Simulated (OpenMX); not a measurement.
CaTiF6 in OpenMX: the effect of dispersion

Crystal: CaTiF6.

```xyz
8
Lattice="2.8855 1.6659 4.7120 -2.8855 1.6659 4.7120 0.0000 -3.3319 4.7120" Properties=species:S:1:pos:R:3 pbc="T T T"
Ca    0.1107    0.3227    7.8286
Ti    2.6599   -1.3028    9.4063
F    -1.3905    0.7862    5.1321
F    -0.3169   -2.1138    5.8678
F     1.7775    0.8805    5.5657
F     1.5057   -0.4723    8.7837
F    -1.4330   -1.3332    8.0286
F    -0.0279    1.5668    8.2872
```

Alike in all runs:

* Program: OpenMX 3.8.5
* Task: single point
* Functional: PBE
* Potentials or basis: OpenMX 2013 PBE set, Ca9.0-s3p2d1, Ti7.0-s3p2d2, F6.0-s2p2d1, grid cutoff 400 Ry
* k mesh: 5 × 5 × 5
* Occupations: fermi-dirac, width 0.05 eV
* Spin: no spin polarisation

| dispersion | pressure (GPa) | largest force (eV/Å) |
| --- | --- | --- |
| none | ? | ? |
| D3 | 53.8 | 49.27 |
| D3(BJ) | 53.6 | 49.28 |
| D4 | 53.8 | 49.26 |

Problem. What does the run with dispersion none give?

Solution. Pressure 54.6 GPa; largest force 49.28 eV/Å.

Caveats: the pressure on the cell as given is tens of GPa; the basis of atomic orbitals isn't converged, which shifts pressures, moduli and gaps; forces of over 1 eV/Å show positions far from the minimum, so gaps and moduli don't describe the material at rest.

Wall time of the runs with 8 atoms in the input: PBE+D4 single point, 3.1 min; PBE+D3(BJ) single point, 3.2 min; PBE single point, 3.2 min; PBE+D3 single point, 3.3 min. They ran on one thread of Arm Neoverse V2. Each time covers all that its run computed. The hosts were shared, so the times are rough.
